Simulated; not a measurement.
## Notes on YbBrO

```xyz
6
Lattice="3.7603 0.0000 0.0000 0.0000 3.7603 0.0000 0.0000 0.0000 8.2555" Properties=species:S:1:pos:R:3 pbc="T T T"
Br    0.0000    1.8802    5.5312
Br    1.8802    0.0000    2.7243
Yb    0.0000    1.8802    1.0980
Yb    1.8802    0.0000    7.1575
O     0.0000    0.0000    0.0000
O     1.8802    1.8802    0.0000
```

Method: PBEsol, no spin polarisation; PAW, plane waves to 420 eV, 6×6×3 Γ-centred mesh, cold occupations (width 0.0296 eV), atoms fixed.

**Question.** Is the cell too large or too small?

**Answer.** The pressure is 1.1 GPa (compression positive), so with the atoms held at these fractions the cell would first expand. The principal stresses 0.5, 0.5, 2.2 GPa differ, so its shape would change too.

**Question.** Where is the largest force?

**Answer.** The largest is on Yb3 (and as large on other atoms): 0.67 eV/Å, components (0.00, 0.00, 0.67). It makes 120° with the line to a nearest neighbour, O5 at 2.18 Å.

**Question.** What happens at the Fermi level?

**Answer.** It is a metal, with about 24 states/eV a cell as the mean within 0.25 eV of the Fermi level, mostly Yb f (80 %).

**Question.** What is the formation energy?

**Answer.** -2.42 eV an atom against the elements' usual phases (free molecules for gases, crystals otherwise, with no correction for O₂ or N₂), so it is bound against them; other compounds may still compete. Relaxing would lower it.

**Question.** Describe some of the short contacts.

**Answer.** Yb–O at 2.18 Å: least valence density 0.54 e/Å³ and ELF 0.17 there. Br–Yb at 3.12 Å: least valence density 0.14 e/Å³ and ELF 0.11 there. Br–O at 3.31 Å: least valence density 0.09 e/Å³ and ELF 0.08 there. Both are smooth PAW fields, read partly inside the augmentation spheres.

**Question.** Give the Bader charges.

**Answer.** Bader charges in e: Yb +1.90, Br -0.68, O -1.22. In the mean Yb gives up most and O takes most.

Origin: a database entry at a rescaled volume. Caveats: no spin polarisation, so a magnetic state may lie lower; f levels without a U or exact exchange are poorly placed.

Run time: the run behind this (6 atoms in its input) took 56 s of wall time on one thread (processor not recorded). The program was a development build.
